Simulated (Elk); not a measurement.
# Ni under changes of volume

One of the cells (10.809 Å³/atom); the others are scaled copies at fixed shape and fractional positions:

```xyz
1
Lattice="-1.3929 1.3929 1.3929 1.3929 -1.3929 1.3929 1.3929 1.3929 -1.3929" Properties=species:S:1:pos:R:3 pbc="T T T"
Ni    0.0000    0.0000    0.0000
```

This isn't the form of Ni at room conditions, which is fcc.

```yaml
Program: Elk 11.2.3 (patched build)
Functional: PBE
Potentials_or_basis: APW+lo converged
rgkmax: 10
k_mesh: 13 × 13 × 13
Occupations: fermi-dirac, width 0.05 eV
Spin: collinear spin, ferromagnetic start
Seed_fields_in_the_spheres: "[1.0] a.u."
```

| volume (Å³/atom) | energy over the lowest point (meV/atom) | moment (μB per cell) |
| --- | --- | --- |
| 9.962 | ? | ? |
| 10.174 | 42.44 | 0.55 |
| 10.385 | 22.35 | 0.57 |
| 10.809 | 1.81 | 0.60 |
| 11.021 | 0.00 | 0.60 |
| 11.233 | 3.05 | 0.61 |

Problem. What does the run at 9.962 Å³/atom give?

Solution. Energy over the lowest point 70.18 meV/atom; moment 0.51 μB per cell.

Worked out: A Birch-Murnaghan fit of order 3 (a polynomial in V^(-2/3)) to the other rows has its minimum at 10.99 Å³/atom with B0 = V·E''(V) = 192 GPa and B' = 5.1. It gives 70.33 meV/atom at 9.962 Å³/atom, against the run's 70.18. A parabola through the other rows of the moment, of slope 0.121 μB per Å³/atom there, extrapolates to 0.53 μB, against the run's 0.51.

Energies are extrapolated to zero smearing.

Caveats: no other magnetic states were tried; some core charge leaks from the spheres.

Cost: 6 timed runs behind this (PBE equation of state) needed 39 to 41 s of wall time each (median 39 s), on 4 threads of Arm Neoverse V1. Launch command: `OMP_NUM_THREADS=4 elk`. The hosts were shared with other jobs, which can slow a run.
